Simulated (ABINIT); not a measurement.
# SnAu (Yuanjiangite) (P6_3/mmc) in ABINIT: equation of state

How stiff is SnAu (Yuanjiangite) in PBEsol, and what volume does it want? The cell is scaled to several volumes.

Program: ABINIT 10.8.3 (patched build). These are calculated values, not measurements. Logs are shortened: lines on timing, memory, paths and dates and some standing lists are left out, and cuts for length are marked. The log counts tension as positive stress, the text compression.

## (1) The structure

It takes space group P6_3/mmc (No. 194, hexagonal). The conventional cell has a = 4.314 Å, b = 4.314 Å, c = 5.512 Å, α = 90.00°, β = 90.00°, γ = 120.00°. Au (site symmetry -3m) has 2 Au at 2.76 Å and 6 Sn at 2.85 Å as nearest neighbours. Sn (site symmetry -6m2) has 6 Au at 2.85 Å as nearest neighbours.

## (2) Equation of state, PBEsol

run.abi

```
# Datasets: one volume each
ndtset 7
getwfk -1
scalecart1 3*0.9795861087
scalecart2 3*0.9864848297
scalecart3 3*0.9932883884
scalecart4 3*1.0000000000
scalecart5 3*1.0066227096
scalecart6 3*1.0131594038
scalecart7 3*1.0196128224

# Pseudopotentials
pp_dirpath "./"
pseudos "Au.upf, Sn.upf"

# Structure
acell 3*1.0
rprim
     8.1522785016     0.0000000000     0.0000000000
    -4.0761392508     7.0600802811     0.0000000000
     0.0000000000     0.0000000000    10.4161703989
ntypat 2
znucl 79 50
natom 4
typat 1 1 2 2
xred
     0.0000000000     0.0000000000     0.5000000000
     0.0000000000     0.0000000000     0.0000000000
     0.6666666667     0.3333333333     0.7500000000
     0.3333333333     0.6666666667     0.2500000000

# Plane-wave basis
ecut 38.0

# k points
kptopt 1
ngkpt 7 7 5
nshiftk 1
shiftk 0.0 0.0 0.0

# Exchange and correlation
ixc -116133

# Bands and occupations
nband 40
occopt 3
tsmear 0.05 eV

# SCF cycle
nstep 100
tolvrs 1.0e-10

# Output
iomode 3
prtwf 1
prtden 0
prteig 0
prtebands 0
enunit 1
```

Potentials or basis: PseudoDojo NC SR PBEsol v0.4.1 standard.

The run is started by

```sh
> abinit run.abi > log 2>&1
```

run.abo:

```text
.Version 10.8.3 of ABINIT
 DATASET    1 : space group P6_3/m m c (#194); Bravais hP (primitive hexag.)
================================================================================
 Values of the parameters that define the memory need for DATASET  1.
     intxc =       0    ionmov =       0      iscf =       7    lmnmax =       7
     lnmax =       7     mgfft =      60  mpssoang =       4    mqgrid =    3001
     natom =       4  nloc_mem =       1    nspden =       1   nspinor =       1
    nsppol =       1      nsym =      24    n1xccc =    2501    ntypat =       2
    occopt =       3   xclevel =       2
       mpw =        6323          nfft =      138240          nkpt =          24
================================================================================
================================================================================
[... 61 lines left out ...]
 DATASET    7 : space group P6_3/m m c (#194); Bravais hP (primitive hexag.)
================================================================================
 Values of the parameters that define the memory need for DATASET  7.
     intxc =       0    ionmov =       0      iscf =       7    lmnmax =       7
     lnmax =       7     mgfft =      60  mpssoang =       4    mqgrid =    3001
     natom =       4  nloc_mem =       1    nspden =       1   nspinor =       1
    nsppol =       1      nsym =      24    n1xccc =    2501    ntypat =       2
    occopt =       3   xclevel =       2
       mpw =        7136          nfft =      138240          nkpt =          24
================================================================================
================================================================================

--------------------------------------------------------------------------------
------------- Echo of variables that govern the present computation ------------
--------------------------------------------------------------------------------
 -outvars: echo values of preprocessed input variables --------
            acell      1.0000000000E+00  1.0000000000E+00  1.0000000000E+00 Bohr
              amu      1.96966540E+02  1.18710000E+02
             ecut      3.80000000E+01 Hartree
           enunit           1
           getwfk          -1
              ixc     -116133
           jdtset        1    2    3    4    5    6    7
         kptrlatt        7    0    0      0    7    0      0    0    5
          kptrlen1     5.10176791E+01
          kptrlen2     5.13769704E+01
          kptrlen3     5.17313055E+01
          kptrlen4     5.20808520E+01
          kptrlen5     5.24257684E+01
          kptrlen6     5.27662050E+01
          kptrlen7     5.31023045E+01
            natom           4
            nband          40
           ndtset           7
            ngfft          48      48      60
             nkpt          24
[... 90 lines left out ...]
                       6.6666666667E-01  3.3333333333E-01  7.5000000000E-01
                       3.3333333333E-01  6.6666666667E-01  2.5000000000E-01
            znucl       79.00000   50.00000

================================================================================

 chkinp: Checking input parameters for consistency, jdtset=   1.

 chkinp: Checking input parameters for consistency, jdtset=   2.
[... 29 lines left out ...]
 getcut: wavevector=  0.0000  0.0000  0.0000  ngfft=  48  48  60
         ecut(hartree)=     38.000   => boxcut(ratio)=   2.11906

--- Pseudopotential description ------------------------------------------------
- pspini: atom type   1  psp file is ./Au.upf
12 -116133 3 -1 1340                          pspcod,pspxc,lmax,lloc,mmax
     nproj     2     2     2     1

- pspini: atom type   2  psp file is ./Sn.upf
12 -116133 2 -1 1628                          pspcod,pspxc,lmax,lloc,mmax
     nproj     2     2     2     0

   8.53579918E+03                                ecore*ucvol(ha*bohr**3)
--------------------------------------------------------------------------------

================================================================================

--- !BeginCycle
iteration_state: {dtset: 1, }
solver: {iscf: 7, nstep: 100, nline: 4, wfoptalg: 0, }
tolerances: {tolvrs: 1.00E-10, }
...
[... 1123 lines left out ...]
-Cartesian components of stress tensor (GPa)         [Pressure= -3.0407E+00 GPa]
- sigma(1 1)=  2.91834228E+00  sigma(3 2)=  0.00000000E+00
- sigma(2 2)=  2.91834228E+00  sigma(3 1)=  0.00000000E+00
- sigma(3 3)=  3.28544068E+00  sigma(2 1)=  0.00000000E+00

== END DATASET(S) ==============================================================
================================================================================

 -outvars: echo values of variables after computation  --------
            acell      1.0000000000E+00  1.0000000000E+00  1.0000000000E+00 Bohr
           etotal1    -4.5212730681E+02
           etotal2    -4.5213031537E+02
           etotal3    -4.5213229930E+02
           etotal4    -4.5213339569E+02
           etotal5    -4.5213371882E+02
           etotal6    -4.5213336373E+02
           etotal7    -4.5213240712E+02
            fcart1    -8.4294166076E-30 -4.8667259475E-30 -0.0000000000E+00
                      -8.4294166076E-30 -4.8667259475E-30 -0.0000000000E+00
                      -4.2147083038E-29  5.3533985423E-29 -0.0000000000E+00
                       5.9005916253E-29 -4.3800533528E-29 -0.0000000000E+00
            fcart2     8.3704677098E-30  4.8326917855E-30 -5.1181226330E-32
                       8.3704677098E-30  4.8326917855E-30 -5.1181226330E-32
                       4.1852338549E-29 -1.4498075357E-29  1.5354367899E-31
                      -5.8593273969E-29  4.8326917855E-30 -5.1181226330E-32
            fcart3    -0.0000000000E+00 -0.0000000000E+00 -0.0000000000E+00
                      -0.0000000000E+00 -0.0000000000E+00 -0.0000000000E+00
[... 66 lines left out ...]
                       0.0000000000E+00  0.0000000000E+00  0.0000000000E+00
                       2.1569999985E+00  1.2453445298E+00  4.1339999972E+00
                      -1.0437506210E-17  2.4906890596E+00  1.3779999991E+00
           xangst5     0.0000000000E+00  0.0000000000E+00  2.7742521858E+00
                       0.0000000000E+00  0.0000000000E+00  0.0000000000E+00
                       2.1712851831E+00  1.2535920850E+00  4.1613782786E+00
                      -1.4138112408E-17  2.5071841699E+00  1.3871260929E+00
           xangst6     0.0000000000E+00  0.0000000000E+00  2.7922673150E+00
                       0.0000000000E+00  0.0000000000E+00  0.0000000000E+00
                       2.1853848325E+00  1.2617325213E+00  4.1884009725E+00
                       1.4650183744E-16  2.5234650427E+00  1.3961336575E+00
           xangst7     0.0000000000E+00  0.0000000000E+00  2.8100529366E+00
                       0.0000000000E+00  0.0000000000E+00 -1.5598927353E-16
                       2.1993048564E+00  1.2697692509E+00  4.2150794049E+00
                       5.6937297192E-17  2.5395385018E+00  1.4050264683E+00
             xred      0.0000000000E+00  0.0000000000E+00  5.0000000000E-01
                       0.0000000000E+00  0.0000000000E+00  0.0000000000E+00
                       6.6666666667E-01  3.3333333333E-01  7.5000000000E-01
                       3.3333333333E-01  6.6666666667E-01  2.5000000000E-01
 Calculation completed.
```

Wall time 28 min (1 thread of Arm Neoverse V2, shared host); peak memory 0.22 GiB.

What came out:

- Equilibrium volume: 22.63 Å³/atom
- Bulk modulus at fixed shape and positions: 85 GPa
- Pressure derivative of the bulk modulus: 5.9

Energy against volume, from the lowest point:
```tsv
volume (Å³/atom)	energy (meV/atom)
20.877	43.62
21.321	23.15
21.765	9.66
22.210	2.20
22.654	0.00
23.098	2.42
23.542	8.92
```

Caveat: pressures at fixed basis lie under the slope of the energies; the cell was scaled at fixed shape and fractional positions, which overstates the stiffness of a crystal with free parameters, most of all of layers and chains. The run has no spin-orbit coupling, so splittings on Au are missing.
